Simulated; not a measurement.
GaP: the effect of functional

GaP:

```
Ga P
1.0
     0.00000    2.74330    2.74330
     2.74330    0.00000    2.74330
     2.74330    2.74330    0.00000
Ga P
1 1
Direct
  0.00000 0.00000 0.00000
  0.75000 0.75000 0.75000
```

The cell isn't the ideal one: volume scaled by 1.02.

Alike in all runs:

* Program: an electronic-structure code
* Task: single point
* Potentials or basis: all-electron LAPW, scalar-relativistic
* Basis error allowed: 0.001 eV/atom
* k mesh: 8 × 8 × 8
* Occupations: fermi-dirac, width 0.05 eV
* Spin: no spin polarisation

```csv
functional,cutoff,gap on the mesh (eV),pressure (GPa)
LDA,274 eV (chosen from the basis error),?,?
PBEsol,273 eV (chosen from the basis error),1.53,-2.1
r2SCAN,273 eV (chosen from the basis error),1.93,-1.6
```

Question: What does the run with functional LDA give?

Answer: gap on the mesh 1.44 eV; pressure -4.2 GPa.

A k mesh can miss the band edges.

Wall time of the runs with 2 atoms in the input: LDA single point, 11 s; PBEsol single point, 11 s; r2SCAN single point, 13 s. They ran on one thread of Arm Neoverse V1. Each time covers all that its run computed. The hosts were shared, and the program was a development build.
